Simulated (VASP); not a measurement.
# G0W0 for 9 systems

PBE, GW, VASP 6.6.1. GW scheme: G0W0; Iterations: 1. Cutoff, mesh and other numerical settings are chosen for each system.

| System | Space group | k mesh | Response cutoff (eV) | Quasiparticle gap on the mesh (eV) | Gap of the starting point on the mesh (eV) | Quasiparticle gap at the zone centre (eV) | Starting gap at the zone centre (eV) |
|---|---|---|---|---|---|---|---|
| MgO | P-6m2 | 4 × 4 × 4 | 200 | 5.16 | 3.03 | 5.57 | 3.38 |
| MgO | P6_3/mmc | 3 × 3 × 2 | 160 | 5.65 | 3.44 | 5.65 | 3.44 |
| TiO₂ | R-3m | 3 × 3 × 3 | 160 | 5.49 | 2.83 | 5.50 | 2.83 |
| MnO₂ | P-3m1 | 3 × 3 × 2 | 130 | 2.57 | 0.88 | 2.95 | 1.22 |
| MnO₂ | R-3m | 3 × 3 × 3 | 130 | 2.76 | 0.95 | 3.04 | 1.18 |
| CrCuO₂ | R-3m | 3 × 3 × 3 | 130 | 2.40 | 1.19 | 3.28 | 2.19 |
| SnO | Pmn2_1 | 2 × 1 × 2 | 100 | 2.68 | 2.15 | 3.29 | 2.72 |
| HfO₂ | Fm-3m | 4 × 4 × 4 | 200 | 5.02 | 3.72 | 5.99 | 4.41 |
| PbO | P4/nmm | 2 × 2 × 2 | 130 | 1.43 | 1.14 | 2.84 | 2.43 |

Over these 9 rows, starting gap at the zone centre rises as gap of the starting point on the mesh rises (rank correlation 0.97).

Limits: The gaps are those between levels on the mesh, so band edges that lie off it aren't seen; noted for MnO₂: one Mn atom in the cell forces ferromagnetic order, where such compounds are often antiferromagnetic; the moment came out as 3.00 μB; not each row is the stable structure of its compound or element; spin-orbit coupling is left out, which matters most with heavy elements; noted for HfO₂: the sum over empty states is short: their number is 0.6 times that of the plane waves under the response cutoff; with meshes this small the screening of crystals with small gaps comes out far too strong, so their corrections aren't converged.

## Input for MgO (P-6m2)

INCAR.step1:
```
ALGO = Normal
EDIFF = 1E-8
ENCUT = 500
GGA = PE
ISMEAR = 0
KPAR = 4
LASPH = T
LCHARG = F
LREAL = F
LWAVE = T
NELM = 150
PREC = Accurate
SIGMA = 0.05
```

INCAR.step2, as INCAR.step1 but for:
```
- ALGO = Normal
- NELM = 150
+ ALGO = Exact
+ ISTART = 1
+ LOPTICS = T
+ NBANDS = 132
+ NELM = 1
```

INCAR.step3:
```
ALGO = EVGW0
ENCUT = 500
ENCUTGW = 200
GGA = PE
ISMEAR = 0
ISTART = 1
KPAR = 4
LASPH = T
LCHARG = F
LREAL = F
LWAVE = F
NBANDS = 132
NBANDSGW = 8
NELMGW = 1
NOMEGA = 48
PREC = Accurate
PRECFOCK = Fast
SIGMA = 0.05
```

KPOINTS:
```
k-points
0
Gamma
  4 4 4
```

POSCAR:
```
MgO
1.0
    2.9380209034      0.0000000000      0.0000000000
   -1.4690104517      2.5444007392      0.0000000000
    0.0000000000      0.0000000000      2.6796800000
Mg O
1 1
Direct
    0.0000000000      0.0000000000      0.0000000000
    0.3333333333      0.6666666667      0.5000000000
```

Commands (each step's output is kept before the next begins):
```
cat potpaw_PBE.64/Mg_GW/POTCAR potpaw_PBE.64/O_GW/POTCAR > POTCAR
cp INCAR.step1 INCAR
mpirun -np 4 vasp_std > vasp.out
cp INCAR.step2 INCAR
mpirun -np 4 vasp_std > vasp.out
cp INCAR.step3 INCAR
mpirun -np 4 vasp_std > vasp.out
```

Run times: 9 timed runs behind this (inputs of 2 to 4 atoms) took 21 s to 4.9 min of wall time each (median 64 s), on 4 MPI ranks of various Intel Xeon processors. The hosts were shared with other jobs, which can slow a run.
